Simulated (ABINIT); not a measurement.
# ZrN (Fm-3m) in ABINIT: settings compared, part 2 of 2

ABINIT 10.8.3 (patched build). Earlier steps stand in the parts before.

### 5 Band structure, PW91

run.abi

```
ndtset 2

pp_dirpath "./"
pseudos "Zr.GGA_PBE-JTH.xml, N.GGA_PBE-JTH.xml"

acell 3*1.0
rprim
     0.0000000000     4.3463700866     4.3463700866
     4.3463700866     0.0000000000     4.3463700866
     4.3463700866     4.3463700866     0.0000000000
ntypat 2
znucl 40 7
natom 2
typat 1 2
xred
     0.5000000000     0.5000000000     0.5000000000
     0.0000000000     0.0000000000     0.0000000000

ecut 26.0
pawecutdg 48.0

ixc -109134

occopt 3
tsmear 0.05 eV

nstep 100

iomode 3
prtwf 0
prteig 0
prtebands 0
enunit 1
prtden1 1

kptopt1 1
ngkpt1 10 10 10
nshiftk1 1
shiftk1 0.0 0.0 0.0
nband1 13
tolvrs1 1.0e-9

iscf2 -2
getden2 1
nband2 19
nbdbuf2 4
tolwfr2 1.0e-11
kptopt2 -9
ndivsm2 5
prteig2 1
kptbounds2
     0.0000000000     0.0000000000     0.0000000000
     0.5000000000     0.0000000000     0.5000000000
     0.5000000000     0.2500000000     0.7500000000
     0.3750000000     0.3750000000     0.7500000000
     0.0000000000     0.0000000000     0.0000000000
     0.5000000000     0.5000000000     0.5000000000
     0.6250000000     0.2500000000     0.6250000000
     0.5000000000     0.2500000000     0.7500000000
     0.5000000000     0.5000000000     0.5000000000
     0.3750000000     0.3750000000     0.7500000000
```

Potentials or basis: JTH PAW PBE v2.0.

On the command line:

```sh
$ abinit run.abi > log 2>&1
```

run.abo:

```text
.Version 10.8.3 of ABINIT
 DATASET    1 : space group Fm -3 m (#225); Bravais cF (face-center cubic)
================================================================================
 Values of the parameters that define the memory need for DATASET  1.
     intxc =       0    ionmov =       0      iscf =      17    lmnmax =      18
     lnmax =       6     mgfft =      30  mpssoang =       3    mqgrid =    3001
     natom =       2  nloc_mem =       2    nspden =       1   nspinor =       1
    nsppol =       1      nsym =      48    n1xccc =       1    ntypat =       2
    occopt =       3   xclevel =       2
       mpw =        1055          nfft =       27000          nkpt =          47
 PAW method is used; the additional fine FFT grid is defined by:
   mgfftf=        40    nfftf =     64000
================================================================================
================================================================================

 DATASET    2 : space group Fm -3 m (#225); Bravais cF (face-center cubic)
[... 1397 lines left out ...]
  13.51128   17.55543   17.81179   19.26631   19.84709   24.57558   24.70279   27.09029
  30.03915   32.23606   33.26036

== END DATASET(S) ==============================================================
================================================================================

 -outvars: echo values of variables after computation  --------
            acell      1.0000000000E+00  1.0000000000E+00  1.0000000000E+00 Bohr
           etotal1    -5.7745842728E+01
            fcart1    -0.0000000000E+00 -0.0000000000E+00 -0.0000000000E+00
                      -0.0000000000E+00 -0.0000000000E+00 -0.0000000000E+00
            rprim      0.0000000000E+00  4.3463700866E+00  4.3463700866E+00
                       4.3463700866E+00  0.0000000000E+00  4.3463700866E+00
                       4.3463700866E+00  4.3463700866E+00  0.0000000000E+00
           strten1     4.3271852390E-05  4.3271852390E-05  4.3271852390E-05
                       0.0000000000E+00  0.0000000000E+00  0.0000000000E+00
           xangst      2.2999999984E+00  2.2999999984E+00  2.2999999984E+00
                       0.0000000000E+00  0.0000000000E+00  0.0000000000E+00
             xred      5.0000000000E-01  5.0000000000E-01  5.0000000000E-01
                       0.0000000000E+00  0.0000000000E+00  0.0000000000E+00
 Calculation completed.
```

Results:

```
Free energy                                           : -1571.3444 eV
Pressure                                              : -1.3 GPa
Band gap on the k mesh                                : none (metal or under the smearing width)
Valence electrons inside the program's atomic spheres : Zr 9.07; N 2.58
```

Levels at the corners of the path, in eV from the Fermi level:
```tsv
point	band 4	band 5	band 6	band 7	band 8	band 9	band 10	band 11	band 12	band 13
Γ	-27.32	-16.26	-2.69	-2.69	-2.69	-0.43	-0.43	-0.43	1.52	1.52
X	-27.67	-15.72	-4.60	-3.45	-3.20	-3.20	3.27	4.41	4.41	4.80
W	-27.72	-15.15	-5.43	-4.76	-4.76	0.97	0.97	4.42	4.48	5.78
K	-27.58	-15.18	-5.50	-4.77	-4.47	-0.73	3.31	3.57	5.02	5.60
Γ	-27.32	-16.26	-2.69	-2.69	-2.69	-0.43	-0.43	-0.43	1.52	1.52
L	-27.41	-14.11	-7.63	-5.68	-5.68	2.93	2.99	2.99	4.73	7.54
U	-27.58	-15.18	-5.50	-4.77	-4.47	-0.73	3.31	3.57	5.02	5.60
W	-27.72	-15.15	-5.43	-4.76	-4.76	0.97	0.97	4.42	4.48	5.78
L	-27.41	-14.11	-7.63	-5.68	-5.68	2.93	2.99	2.99	4.73	7.54
K	-27.58	-15.18	-5.50	-4.77	-4.47	-0.73	3.31	3.57	5.02	5.60
```

Caveat: the PAW data sets were made with another functional, which shifts forces and pressure a little.

### 6 Equation of state, revPBE+D3(BJ)

run.abi

```
# Datasets: one volume each
ndtset 7
getwfk -1
scalecart1 3*0.9795861087
scalecart2 3*0.9864848297
scalecart3 3*0.9932883884
scalecart4 3*1.0000000000
scalecart5 3*1.0066227096
scalecart6 3*1.0131594038
scalecart7 3*1.0196128224

# Pseudopotentials
pp_dirpath "./"
pseudos "Zr.GGA_PBE-JTH.xml, N.GGA_PBE-JTH.xml"

# Structure
acell 3*1.0
rprim
     0.0000000000     4.3463700866     4.3463700866
     4.3463700866     0.0000000000     4.3463700866
     4.3463700866     4.3463700866     0.0000000000
ntypat 2
znucl 40 7
natom 2
typat 1 2
xred
     0.5000000000     0.5000000000     0.5000000000
     0.0000000000     0.0000000000     0.0000000000

# Plane-wave basis
ecut 26.0
pawecutdg 48.0

# k points
kptopt 1
ngkpt 10 10 10
nshiftk 1
shiftk 0.0 0.0 0.0

# Exchange and correlation
ixc 14
vdw_xc 7

# Bands and occupations
nband 13
occopt 3
tsmear 0.00183747

# SCF cycle
nstep 100
tolvrs 1.0e-9

# Output
iomode 3
prtwf 1
prtden 0
prteig 0
prtebands 0
enunit 1
```

Potentials or basis: JTH PAW PBE v2.0.

On the command line:

```sh
$ abinit run.abi > log 2>&1
```

The run converged. Its results:

```yaml
Equilibrium_volume: 11.72 Å³/atom
Bulk_modulus: 266 GPa
Pressure_derivative_of_the_bulk_modulus: 4.4
```

Energy against volume, from the lowest point:
```csv
volume (Å³/atom),energy (meV/atom)
11.437,5.63
11.680,0.00
11.924,2.90
12.167,13.43
12.410,30.82
12.654,54.26
12.897,83.23
```

Caveat: pressures at fixed basis lie under the slope of the energies; the PAW data sets were made with another functional, which shifts forces and pressure a little.

### 7 For comparison

An earlier run on the cell as given: functional PBE; potentials or basis JTH PAW PBE v2.0; cutoff 707 eV; k mesh 10 × 10 × 10; occupations fermi-dirac, width 0.05 eV; no spin polarisation.

- Pressure: -1.1 GPa
- Band gap on the k mesh: none (metal or under the smearing width)
- Valence electrons inside the program's atomic spheres: Zr 9.07; N 2.57

### 8 Summary

| task | level | spin | gap on the mesh (eV) | pressure (GPa) |
| --- | --- | --- | --- | --- |
| band structure | SOGGA | off | none | -9.8 |
| band structure | PBEsol | SOC, no magnetisation | none | -8.1 |
| band structure | RPBE | SOC, no magnetisation | none | 2.7 |
| band structure | PW91 | off | none | -1.3 |
| equation of state | revPBE+D3(BJ) | off | - | - |
| single point | PBE | off | none | -1.1 |

Alike in all rows: potentials or basis JTH PAW PBE v2.0; cell as given; k mesh 10 × 10 × 10; cutoff (eV) 707; smearing fermi-dirac 0.05 eV.

Every run on the cell as given and a fine mesh finds a metal. The pressure there spans -9.8 GPa (SOGGA) to 2.7 GPa (RPBE); a positive pressure means that this level wants a larger cell, a negative one a smaller.

Caveats: the PAW data sets were made with another functional, which shifts forces and pressure a little (some runs); pressures at fixed basis lie under the slope of the energies (some runs).

Total energies depend on the potentials used, so only differences within one code and one set of settings carry meaning.
